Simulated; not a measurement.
**Debugging a calculation of Ti2O**

Someone meant to compute Ti2O with PBE, plane waves and PAW and wrote this input.

```yaml
crystal:
  lattice:
    - [4.6495507535, 0.0, 0.0]
    - [0.0, 2.93771327, 0.0]
    - [-0.2846966688, 0.0, 8.1981922294]
  atoms:
    - { symbol: Ti, position: [0.73579966, 0.5, 0.08453667] }
    - { symbol: Ti, position: [0.25319417, 0.5, 0.57221856] }
    - { symbol: Ti, position: [0.26420034, 0.5, 0.91546333] }
    - { symbol: Ti, position: [0.74680583, 0.5, 0.42778144] }
    - { symbol: Ti, position: [0.74581951, 0.0, 0.75674862] }
    - { symbol: Ti, position: [0.25418049, 0.0, 0.24325138] }
    - { symbol: O, position: [0.7085726, 0.0, 0.25795151] }
    - { symbol: O, position: [0.2914274, 0.0, 0.74204849] }
    - { symbol: O, position: [0.0, 0.0, 0.0] }
basis:
  ecutwfc: 420
kpoints:
  mp_grid: { grid: [8, 12, 6] }
hamiltonian:
  xc: pbe
scf:
  occupations: { method: gaussian, width: 0.1 }
output:
  forces: true
  stress: true
  eigenvalues: true
magnetization:
  spin_orbit: true
```

Command:

```bash
dft run input.yaml --threads 2 --pin off --max-ram 5120MiB --backend cpu --events-out ev --progress --plain --runs-dir out
```

From the log:

```text
Error: inconsistent input (magnetization.spin_orbit, magnetization.noncollinear): true requires noncollinear: true — spin–orbit coupling acts on 2-spinor wavefunctions; set both flags
```

Question: What is wrong, and how is it cured?

Answer: The fault is spin-orbit coupling without non-collinear spin. The coupling acts on two-component spinors. The cure is the spin-orbit key removed, as no coupling was intended (to keep it, non-collinear spin must be switched on).

Result of the mended run: a pressure of 1.94 GPa, a largest force of 0.123 eV/Å.

Time of the mended run: 90 s on 2 threads of AMD EPYC (Zen 3), on a shared host, peak memory 0.96 GiB.